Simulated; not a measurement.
# Rb2WS4: gradients before and after relaxing the atoms

Start: a structure deposited in the COD, atoms as given.

```cif
data_Rb2WS4
_symmetry_space_group_name_H-M 'Pnma'
_symmetry_Int_Tables_number 62
_cell_length_a 9.6254
_cell_length_b 7.0218
_cell_length_c 12.3761
_cell_angle_alpha 90.000
_cell_angle_beta 90.000
_cell_angle_gamma 90.000
loop_
_atom_site_label
_atom_site_type_symbol
_atom_site_symmetry_multiplicity
_atom_site_Wyckoff_symbol
_atom_site_fract_x
_atom_site_fract_y
_atom_site_fract_z
Rb1 Rb 4 c 0.4606 0.2500 0.1675
Rb5 Rb 4 c 0.6591 0.2500 0.6093
W W 4 c 0.2472 0.2500 0.5723
S13 S 4 c 0.2873 0.2500 0.3996
S17 S 8 d 0.3437 0.9980 0.6441
S25 S 4 c 0.0225 0.2500 0.6070
```

One atom of each set is listed.

Level of theory: DFT, PBE, plane waves and PAW, scalar-relativistic, 420 eV cutoff, Γ-centred 3×4×3 k-points, Fermi–Dirac smearing 0.02 eV.

The largest force at the start is 0.70 eV/Å. Relaxing the ions at fixed cell moves them by 0.027 Å at most (atom 4, Rb) and 0.018 Å rms. End positions:

Rb1 (0.4593, 0.2500, 0.1656)
Rb5 (0.6592, 0.2500, 0.6083)
W (0.2480, 0.2500, 0.5733)
S13 (0.2877, 0.2500, 0.3983)
S17 (0.3448, 0.9967, 0.6451)
S25 (0.0225, 0.2500, 0.6078)

```tsv
site	moved (Å)	first shell before	first shell after	V_zz before (10²¹ V/m²)	η before
Rb1	0.027	9 S at 3.25–3.59 Å	9 S at 3.26–3.59 Å	-2.50	0.27
Rb5	0.012	11 S at 3.50–4.42 Å; also 4 W at 3.99–4.27 Å, 3 Rb at 4.49–4.61 Å	11 S at 3.50–4.42 Å; also 4 W at 3.98–4.26 Å, 3 Rb at 4.45–4.63 Å	0.52	0.59
W	0.015	4 S at 2.17–2.21 Å	4 S at 2.20–2.21 Å	3.59	0.39
S13	0.017	1 W at 2.17 Å	1 W at 2.20 Å	0.30	0.28
S17	0.018	1 W at 2.19 Å	1 W at 2.20 Å	-0.22	0.55
S25	0.009	1 W at 2.21 Å	1 W at 2.21 Å	0.78	0.08
```

Q: How do the gradients change?

A: 

| site | V_zz after | η after | change of V_zz |
| --- | --- | --- | --- |
| Rb1 | -2.57 | 0.20 | -0.07 |
| Rb5 | 0.61 | 0.98 | +0.09 |
| W | 2.68 | 0.39 | -0.91 |
| S13 | 0.89 | 0.21 | +0.59 |
| S17 | 0.28 | 0.89 | – |
| S25 | 0.90 | 0.15 | +0.12 |

The largest change of V_zz along a kept axis is on W, from 3.59 to 2.68. In per cent, |V_zz| changes by +3 to +17 on Rb, -26 on W, +16 on S (all sites that start above 0.5). Where |V_zz| stays above 0.1 and the axes keep their order, η moves most on Rb5, from 0.59 to 0.98. On W, S25, S13 V_xx and V_yy change places (or their axes turn by over 50°), so the two values of η hide a larger change. On S17 the largest principal value lies along another axis in the second run, so the two V_zz can't be compared directly.

Without spin–orbit coupling the gradients at and beside W can be off by some per cent, at some sites by more.

Time and hardware: of two timed runs behind this (inputs of 28 atoms), the shorter needed 2 min of wall time and the longer 4 min, on one thread of Intel Xeon Platinum 8259CL (Skylake/Cascade Lake). Launch command: `dft run input.yaml --threads 1 --pin off --max-ram 3072MiB --backend cpu --events-out ev --progress --plain --runs-dir out`. The hosts were shared, so the times are rough. The program was a development build.
